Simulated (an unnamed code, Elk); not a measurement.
# unnamed-code LAPW against Elk on AgO

```
Ag O
1.0
     0.00000    2.40800    2.40800
     2.40800    0.00000    2.40800
     2.40800    2.40800    0.00000
Ag O
1 1
Direct
  0.00000 0.00000 0.00000
  0.75000 0.75000 0.75000
```

Atoms are numbered in the order listed.

The geometry is COD entry 7109246, unchecked; take it as a test cell.

All numbers are computed: DFT, PBE, all-electron LAPW, scalar-relativistic (unnamed code); DFT, PBE, all-electron APW+lo, Dirac cores, scalar-relativistic bands (Elk 11.2.3 with local patches).

For LAPW: a Γ-centred 9×9×9 k mesh, Fermi–Dirac smearing of 0.02 eV, basis error target 0.5 meV/atom, no spin polarisation. Elk uses a Γ-centred 10×10×10 k mesh, Fermi–Dirac smearing of 0.0136 eV, R·Kmax = 8 on the mean sphere radius, lmax = 10.

Levels are in eV from the Fermi level of each run, named by the unnamed code's filling and matched by band index.

Question: Give the gap or its absence and band levels at some symmetry points as each program finds them.

Answer: Gap: none: with an odd electron count and no spin polarisation the bands can't all be full, a metal in this set-up (spin order or a larger cell could open a gap).
```json
{"quantity": "third level below zero at U (-0.375, -0.375, 0.250)", "unnamed code": "-2.538", "Elk": "-2.539", "difference": "-0.001"}
{"quantity": "highest filled level at U (-0.375, -0.375, 0.250)", "unnamed code": "-0.818", "Elk": "-0.822", "difference": "-0.004"}
{"quantity": "lowest empty level at U (-0.375, -0.375, 0.250)", "unnamed code": "7.297", "Elk": "7.303", "difference": "+0.006"}
{"quantity": "third level below zero at X (-0.500, -0.500, 0.000)", "unnamed code": "-1.858", "Elk": "-1.863", "difference": "-0.005"}
{"quantity": "highest filled level at X (-0.500, -0.500, 0.000)", "unnamed code": "-1.422", "Elk": "-1.427", "difference": "-0.005"}
{"quantity": "lowest empty level at X (-0.500, -0.500, 0.000)", "unnamed code": "6.134", "Elk": "6.137", "difference": "+0.003"}
{"quantity": "third level below zero at W (-0.500, -0.250, 0.250)", "unnamed code": "-2.491", "Elk": "-2.494", "difference": "-0.003"}
{"quantity": "highest filled level at W (-0.500, -0.250, 0.250)", "unnamed code": "-0.642", "Elk": "-0.646", "difference": "-0.004"}
{"quantity": "lowest empty level at W (-0.500, -0.250, 0.250)", "unnamed code": "7.793", "Elk": "7.799", "difference": "+0.006"}
```

Question: How closely do the listed levels (all under 8 eV) agree, and where least?

Answer: On average within 4 meV; the largest difference is 6 meV, for the lowest empty level at W (-0.500, -0.250, 0.250). Mesh, smearing or basis can differ between the runs, so the differences give a measure of numerical error and don't rank the programs.

Wall times with 2 atoms in the input: unnamed code, 26 s, on one thread (processor not recorded). The unnamed code was a development build.
